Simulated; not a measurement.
# SnSb: changes ranked by their effect on the pressure

```xyz
2
Lattice="0.0000 3.0650 3.0650 3.0650 0.0000 3.0650 3.0650 3.0650 0.0000" Properties=species:S:1:pos:R:3 pbc="T T T"
Sn    0.0000    0.0000    0.0000
Sb    3.0650    3.0650    3.0650
```

Atom numbers follow the list: Sn1, Sb2.

The cell is COD entry 9008724, as deposited and not checked against the literature; nothing was relaxed.

These are results of DFT, PBE, all-electron LAPW, scalar-relativistic, not measurements.

Sampling and basis: a Γ-centred 10×10×10 k mesh, Fermi–Dirac smearing of 0.05 eV, basis error target 1 meV/atom, no spin polarisation.

Spin–orbit coupling is off unless a change turns it on.

In this reference run the pressure is 1.7 GPa (positive in compression). Each change below is made alone, on the same k mesh, with fractional coordinates held unless an atom is moved; x, y and z are the Cartesian axes.

One change shifts the pressure by +1.6 GPa. Which?
A. functional pbesol
B. z strained by -4 % at fixed volume
C. atom 1 (Sn) moved by (0.0173, 0.0173, 0.0173) Å
D. functional lda
E. volume scaled by 1.025
F. volume scaled by 0.975

F. The others give: atom 1 (Sn) moved by (0.0173, 0.0173, 0.0173) Å, 0.0 GPa; functional pbesol, -2.8 GPa; functional lda, -4.1 GPa; volume scaled by 1.025, -1.4 GPa; z strained by -4 % at fixed volume, +0.5 GPa.

Run times: 7 timed runs behind this (inputs of 2 atoms) took 10 to 42 s of wall time each (median 17 s), on one thread (processor not recorded). The program was a development build.
